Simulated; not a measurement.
A run of the program:

File input:

```
crystal:
  lattice:
    - [2.0360825463, 1.1755328062, 12.0049082522]
    - [-2.0360825463, 1.1755328062, 12.0049082522]
    - [0.0, -2.3510656124, 12.0049082522]
  atoms:
    - { symbol: Te, position: [0.88636525, 0.88636525, 0.88636525] }
    - { symbol: Te, position: [0.11363475, 0.11363475, 0.11363475] }
    - { symbol: Ge, position: [0.67776313, 0.67776313, 0.67776313] }
    - { symbol: Ge, position: [0.32223687, 0.32223687, 0.32223687] }
    - { symbol: Ga, position: [0.74540703, 0.74540703, 0.74540703] }
    - { symbol: Ga, position: [0.25459297, 0.25459297, 0.25459297] }
hamiltonian:
  xc: hse06
  pseudopotentials: { kind: paw }
kpoints:
  mp_grid: { grid: [6, 6, 6] }
  band_path:
    path:
      - [[0.0, 0.0, 0.0], [0.5, 0.0, 0.0], [0.5, 0.1730590168, -0.1730590168]]
      - [[0.8269409832, 0.5, 0.1730590168], [0.5, 0.5, 0.5], [0.0, 0.0, 0.0], [0.3365295084, 0.0, -0.3365295084]]
      - [[0.6634704916, 0.3365295084, 0.0], [0.5, 0.5, 0.0], [0.6634704916, 0.6634704916, 0.1730590168], [0.5, 0.5, 0.5]]
      - [[0.5, 0.0, 0.0], [0.8269409832, 0.3365295084, 0.3365295084]]
    npoints: 4
scf:
  occupations: { method: fermi_dirac, width: 0.05 }
  n_extra_bands: 15
output:
  forces: true
  stress: true
  eigenvalues: true
  fatbands: false
```

Hardware: 1 × NVIDIA H100 80GB HBM3 with 2 threads of AMD EPYC 7R13 Processor (Zen 3), on a shared host.

**Question.** Estimate the wall time of this run.

**Answer.** It took 11 min on 1 × NVIDIA H100 80GB HBM3 with 2 threads of AMD EPYC 7R13 Processor (Zen 3), on a shared host, peak memory 9.8 GiB. Counts: scf iterations 25, plane waves 3383, k points 32, bands 58.
